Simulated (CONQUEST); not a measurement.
# TePb (Fm-3m) in CONQUEST: notebook

One crystal, TePb, is run at these levels: PBE; tasks: single point.

Program: CONQUEST 1.3. These are calculated values, not measurements. Logs are shortened: lines on timing, memory, paths and dates and some standing lists are left out, and cuts for length are marked.

## 1. The structure

The structure is cubic, space group Fm-3m (No. 225). The conventional cell has a = 6.462 Å, b = 6.462 Å, c = 6.462 Å, α = 90.00°, β = 90.00°, γ = 90.00°. Pb (site symmetry m-3m) has 6 Te at 3.23 Å as nearest neighbours. Te (site symmetry m-3m) has 6 Pb at 3.23 Å as nearest neighbours.

## 2. Single point, PBE

The input, Conquest_input:

```
IO.Title TePb
IO.Coordinates coords.dat
IO.FractionalAtomicCoords T
IO.Iprint 2
IO.Iprint_init 1
General.NumberOfSpecies 2
General.PseudopotentialType hamann
AtomMove.TypeOfRun static
AtomMove.FullStress T
Grid.GridCutoff 120
DM.SolutionMethod diagon
Diag.MPMesh T
Diag.GammaCentred T
Diag.MPMeshX 1
Diag.MPMeshY 1
Diag.MPMeshZ 1
Diag.kT 0.00183747
minE.SCTolerance 1e-6
SC.MaxIters 100
IO.AtomChargeOutput T
%block ChemicalSpeciesLabel
1 207.200 Pb
2 127.600 Te
%endblock
```

The input, coords.dat:

```
    8.6347709725     0.0000000000     0.0000000000
    0.0000000000     8.6347709725     0.0000000000
    0.0000000000     0.0000000000    12.2114102173
4
  0.0000000000   0.0000000000   0.0000000000 1 T T T
  0.5000000000   0.5000000000   0.5000000000 1 T T T
  0.0000000000   0.0000000000   0.5000000000 2 T T T
  0.5000000000   0.5000000000   0.0000000000 2 T T T
```

Potentials or basis: PseudoDojo NC PBE, SZP, grid cutoff 120 Ha.

Started as:

```sh
Conquest
```

The program printed:

```text
Simulation cell dimensions:     8.6348 a0 x     8.6348 a0 x    12.2114 a0

      Atomic coordinates (a0)
         Atom         X         Y         Z  Species
            1    0.0000    0.0000    0.0000        1
            2    4.3174    4.3174    6.1057        1
            3    0.0000    0.0000    6.1057        2
            4    4.3174    4.3174    0.0000        2

         Monkhorst-Pack mesh:   1 x   1 x   1 gamma-centred
        This calculation includes non-local pseudopotentials,
         with a maximum core radius of      7.54117217

    Job title: TePb
    Job to be run: static calculation

[... 5 lines left out ...]
      Using Fermi-Dirac smearing

    Integration grid size:     48 x   48 x   64

    Integration grid spacing:  0.180 a0 x 0.180 a0 x 0.191 a0

    Number of species:  2
    --------------------------------------------------------
    |   #  mass (au)  Charge (e)  SF Rad (a0)  NSF  Label  |
    --------------------------------------------------------
    |   1    207.200      14.000        7.823   14  Pb     |
    |   2    127.600      16.000        7.251   14  Te     |
    --------------------------------------------------------
          SCF tolerance:                 0.00000100
          SCF iterations:               100

    The functional used will be GGA PBE96

           radial cut-off to be used is taken to be max PAO cut-off radius for this species:    7.541172

           greatest ang. mom. for making density from PAOs:  2

           radial cut-off to be used is taken to be max PAO cut-off radius for this species:    6.952265

           greatest ang. mom. for making density from PAOs:  2
    Minimum blocs/proc is     2304. Maximum blocs/proc is     2304
    set_atom_dens: In set_atomic_density, electrons :      60.000000000000
 matrix_size & matrix_size_padH =           56          56

    Screened ion int: energy:    -262.540266971648 Ha

    new_SC_potl: Starting.  Tolerance:  0.10000E-05

    PulayMixSC: Starting Pulay mixing, A_up =  0.500 A_dn =  0.500
    PulayMixSC: Spin non-polarised calculation.
          Harris-Foulkes Energy            :      -350.551478017884563 Ha
          (TS=0 as O(N) or entropic contribution is negligible)
          DFT Total Energy                 :      -350.505021550474794 Ha
          Total number of electrons        :        59.999999999998352
    PulayMixSC: Pulay iteration     1 residual:              0.13341E-02
          Harris-Foulkes Energy            :      -350.532014599866329 Ha
          (TS=0 as O(N) or entropic contribution is negligible)
          DFT Total Energy                 :      -350.531703099107062 Ha
          Total number of electrons        :        60.000024418029568
    PulayMixSC: Pulay iteration     2 residual:              0.41680E-03
          Harris-Foulkes Energy            :      -350.532288359917402 Ha
          (TS=0 as O(N) or entropic contribution is negligible)
          DFT Total Energy                 :      -350.532654852275300 Ha
          Total number of electrons        :        60.000039585122785
    PulayMixSC: Pulay iteration     3 residual:              0.17772E-03
          Harris-Foulkes Energy            :      -350.532694359771313 Ha
          (TS=0 as O(N) or entropic contribution is negligible)
          DFT Total Energy                 :      -350.532699113562614 Ha
          Total number of electrons        :        60.000052579278169
    PulayMixSC: Pulay iteration     4 residual:              0.27548E-04
          Harris-Foulkes Energy            :      -350.532700997879260 Ha
          (TS=0 as O(N) or entropic contribution is negligible)
          DFT Total Energy                 :      -350.532700765441518 Ha
          Total number of electrons        :        60.000054639979297
    PulayMixSC: Pulay iteration     5 residual:              0.35295E-05
          Harris-Foulkes Energy            :      -350.532700920718185 Ha
          (TS=0 as O(N) or entropic contribution is negligible)
          DFT Total Energy                 :      -350.532700888932595 Ha
          Total number of electrons        :        60.000054778219621
    PulayMixSC: Pulay iteration     6 residual:              0.10100E-05
          Harris-Foulkes Energy            :      -350.532700907033188 Ha
          (TS=0 as O(N) or entropic contribution is negligible)
          DFT Total Energy                 :      -350.532700907027447 Ha
          Total number of electrons        :        60.000054771793593
    PulayMixSC: Pulay iteration     7 residual:              0.45598E-07
    PulayMixSC: Reached SCF tolerance of  0.45598E-07 after      7 iterations
      | Number of electrons      =        60.000055
      |* band energy as 2Tr[K.H] =       -51.823116668708643 Ha
      |  screened ion-ion energy =      -262.540266971648464 Ha
      |  Ha correction           =         0.217471464626331 Ha
      |  XC correction           =       -36.386788451043778 Ha
      |* Harris-Foulkes energy   =      -350.532700907033188 Ha
      |* DFT total energy        =      -350.532700907027447 Ha
      |  estimated accuracy      =        -0.000000000005741 Ha

    force: Forces on atoms (Ha/a0)
    force:  Atom   X              Y              Z
    force:     1  -0.0000000000  -0.0000000000   0.0000000000
    force:     2  -0.0000000000  -0.0000000000   0.0000000000
    force:     3  -0.0000000000  -0.0000000000  -0.0000000000
    force:     4  -0.0000000000  -0.0000000000   0.0000000000

    force: Maximum force :        0.00000000(Ha/a0) on atom         4 in z direction
    force: Force Residual:        0.00000000 Ha/a0
    force: Total stress:        -11.31477310     0.00000000     0.00000000 GPa
                             0.00000000   -11.31477310     0.00000000
                             0.00000000     0.00000000     6.10779133
    force: Average pressure:      5.50725163 GPa

    force: Finished force
    get_E_and_F: Change in energy during last step of electronic optimisation:  0.13685E-07

    BIBLIOGRAPHY: Please consider citing the following references in the conquest.bib file

    CONQUEST:         Bowler2002pt, Miyazaki2004, Nakata2020
    Basis:            Bowler2019
    DM:               Bowler:2006xr
    Pseudopotentials: Hamann2013, Bowler2019
    XC functional:    Perdew1996
```

Run time: 14 s. Hardware: 1 thread of AMD EPYC 9R45 (Zen 5), shared host; peak memory 0.65 GiB.

The run converged, but some of its settings lie outside the range that counts as converged, so its numbers aren't taken as properties of the crystal.

Results:

* Free energy: -9538.4807 eV
* Pressure: 5.5 GPa
* Mulliken charges: Pb +0.20; Te -0.20 e

Caveat: the k mesh is coarse (spacing up to 1.38 Å⁻¹), so the values aren't converged; the atomic basis is small; the result breaks the symmetry of the cell; Mulliken charges move with the basis; this odd mesh misses L, where the gap lies, so gap, dielectric constants and Born charges aren't listed; the basis of atomic orbitals isn't converged, which shifts pressures, moduli and gaps; the run breaks the cell's symmetry a little.

## 3. Single point, PBE

Edit Conquest_input of step 2 so:

```diff
@@ -13,4 +13,4 @@
 Diag.GammaCentred T
-Diag.MPMeshX 1
-Diag.MPMeshY 1
+Diag.MPMeshX 2
+Diag.MPMeshY 2
 Diag.MPMeshZ 1
```

coords.dat is that of step 2.

Potentials or basis: PseudoDojo NC PBE, SZP, grid cutoff 120 Ha.

Started as:

```sh
Conquest
```

It took 13 s on 1 thread of AMD EPYC 9R45 (Zen 5), shared host; peak memory 0.65 GiB.

These settings aren't checked as converged: the numbers below hold their error.

What came out:

| Property | Result |
| --- | --- |
| Free energy | -9539.1288 eV |
| Pressure | 0.4 GPa |
| Mulliken charges | Pb +0.23; Te -0.23 e |

Caveat: the k mesh is coarse (spacing up to 0.97 Å⁻¹), so the values aren't converged; the atomic basis is small; Mulliken charges move with the basis; this odd mesh misses L, where the gap lies, so gap, dielectric constants and Born charges aren't listed; the basis of atomic orbitals isn't converged, which shifts pressures, moduli and gaps; the run breaks the cell's symmetry a little.

## 4. Single point, PBE

Edit Conquest_input of step 3 so:

```diff
@@ -15,3 +15,3 @@
 Diag.MPMeshY 2
-Diag.MPMeshZ 1
+Diag.MPMeshZ 2
 Diag.kT 0.00183747
```

coords.dat is that of step 3.

Started as:

```sh
Conquest
```

It took 14 s on 1 thread of AMD EPYC 9R45 (Zen 5), shared host; peak memory 0.65 GiB.

These settings aren't checked as converged: the numbers below hold their error.

Results:

```yaml
Free_energy: -9535.3267 eV
Pressure: 6.6 GPa
Band_gap_on_the_k_mesh: 0.83 eV
Mulliken_charges: Pb +0.31; Te -0.31 e
```

Caveat: the k mesh is coarse (spacing up to 0.69 Å⁻¹), so the values aren't converged; the atomic basis is small; the result breaks the symmetry of the cell; Mulliken charges move with the basis; the box holds several primitive cells, so bands are folded and the points are those of the box's own zone; spin-orbit coupling is left out, which as a rule narrows the gap of such compounds by several tenths of an eV; the basis of atomic orbitals isn't converged, which shifts pressures, moduli and gaps; the run breaks the cell's symmetry a little.

## 5. Single point, PBE

Edit Conquest_input of step 4 so:

```diff
@@ -13,4 +13,4 @@
 Diag.GammaCentred T
-Diag.MPMeshX 2
-Diag.MPMeshY 2
+Diag.MPMeshX 3
+Diag.MPMeshY 3
 Diag.MPMeshZ 2
```

coords.dat is that of step 4.

Started as:

```sh
Conquest
```

Wall time 14 s (1 thread of AMD EPYC 9R45 (Zen 5), shared host); peak memory 0.65 GiB.

The run converged, but some of its settings lie outside the range that counts as converged, so its numbers aren't taken as properties of the crystal.

Results:

| Property | Result |
| --- | --- |
| Free energy | -9536.9526 eV |
| Pressure | 3.4 GPa |
| Mulliken charges | Pb +0.25; Te -0.25 e |

Caveat: the k mesh is coarse (spacing up to 0.49 Å⁻¹), so the values aren't converged; the atomic basis is small; Mulliken charges move with the basis; this odd mesh misses L, where the gap lies, so gap, dielectric constants and Born charges aren't listed; the basis of atomic orbitals isn't converged, which shifts pressures, moduli and gaps; the run breaks the cell's symmetry a little.

## 6. Single point, PBE

Edit Conquest_input of step 5 so:

```diff
@@ -13,5 +13,5 @@
 Diag.GammaCentred T
-Diag.MPMeshX 3
-Diag.MPMeshY 3
-Diag.MPMeshZ 2
+Diag.MPMeshX 4
+Diag.MPMeshY 4
+Diag.MPMeshZ 3
 Diag.kT 0.00183747
```

coords.dat is that of step 5.

Potentials or basis: PseudoDojo NC PBE, SZP, grid cutoff 120 Ha.

Started as:

```sh
Conquest
```

The program printed:

```text
Simulation cell dimensions:     8.6348 a0 x     8.6348 a0 x    12.2114 a0

      Atomic coordinates (a0)
         Atom         X         Y         Z  Species
            1    0.0000    0.0000    0.0000        1
            2    4.3174    4.3174    6.1057        1
            3    0.0000    0.0000    6.1057        2
            4    4.3174    4.3174    0.0000        2

         Monkhorst-Pack mesh:   4 x   4 x   3 gamma-centred
        This calculation includes non-local pseudopotentials,
         with a maximum core radius of      7.54117217

    Job title: TePb
    Job to be run: static calculation

[... 5 lines left out ...]
      Using Fermi-Dirac smearing

    Integration grid size:     48 x   48 x   64

    Integration grid spacing:  0.180 a0 x 0.180 a0 x 0.191 a0

    Number of species:  2
    --------------------------------------------------------
[... 52 lines left out ...]
          Harris-Foulkes Energy            :      -350.488844605378574 Ha
          (TS=0 as O(N) or entropic contribution is negligible)
          DFT Total Energy                 :      -350.488844592998589 Ha
          Total number of electrons        :        60.000087882326966
    PulayMixSC: Pulay iteration     6 residual:              0.76833E-06
    PulayMixSC: Reached SCF tolerance of  0.76833E-06 after      6 iterations
      | Number of electrons      =        60.000088
      |* band energy as 2Tr[K.H] =       -52.555450681936811 Ha
      |  screened ion-ion energy =      -262.540266971648464 Ha
      |  Ha correction           =         1.027603882219322 Ha
      |  XC correction           =       -36.420711476590789 Ha
      |* Harris-Foulkes energy   =      -350.488844605378574 Ha
      |* DFT total energy        =      -350.488844592998589 Ha
      |  estimated accuracy      =        -0.000000012379985 Ha

    force: Forces on atoms (Ha/a0)
    force:  Atom   X              Y              Z
    force:     1  -0.0000000000  -0.0000000000  -0.0000000000
    force:     2  -0.0000000000  -0.0000000000  -0.0000000000
    force:     3  -0.0000000000  -0.0000000000  -0.0000000000
    force:     4  -0.0000000000  -0.0000000000  -0.0000000000

    force: Maximum force :        0.00000000(Ha/a0) on atom         2 in z direction
    force: Force Residual:        0.00000000 Ha/a0
    force: Total stress:         -3.51098974     0.00000000     0.00000000 GPa
                             0.00000000    -3.51098974    -0.00000000
                             0.00000000    -0.00000000    -1.77232119
    force: Average pressure:      2.93143356 GPa

    force: Finished force
    get_E_and_F: Change in energy during last step of electronic optimisation:  0.79871E-08

    BIBLIOGRAPHY: Please consider citing the following references in the conquest.bib file

    CONQUEST:         Bowler2002pt, Miyazaki2004, Nakata2020
    Basis:            Bowler2019
    DM:               Bowler:2006xr
    Pseudopotentials: Hamann2013, Bowler2019
    XC functional:    Perdew1996
```

It took 15 s on 1 thread of AMD EPYC 9R45 (Zen 5), shared host; peak memory 0.65 GiB.

The run converged, but a check on its numbers failed (symmetry, net force, bounds or a known fault of this set-up), so they aren't taken as properties of the crystal.

Caveat: the atomic basis is small; Mulliken charges move with the basis; this odd mesh misses L, where the gap lies, so gap, dielectric constants and Born charges aren't listed; the box holds several primitive cells, so bands are folded and the points are those of the box's own zone; the basis of atomic orbitals isn't converged, which shifts pressures, moduli and gaps; the run breaks the cell's symmetry a little.
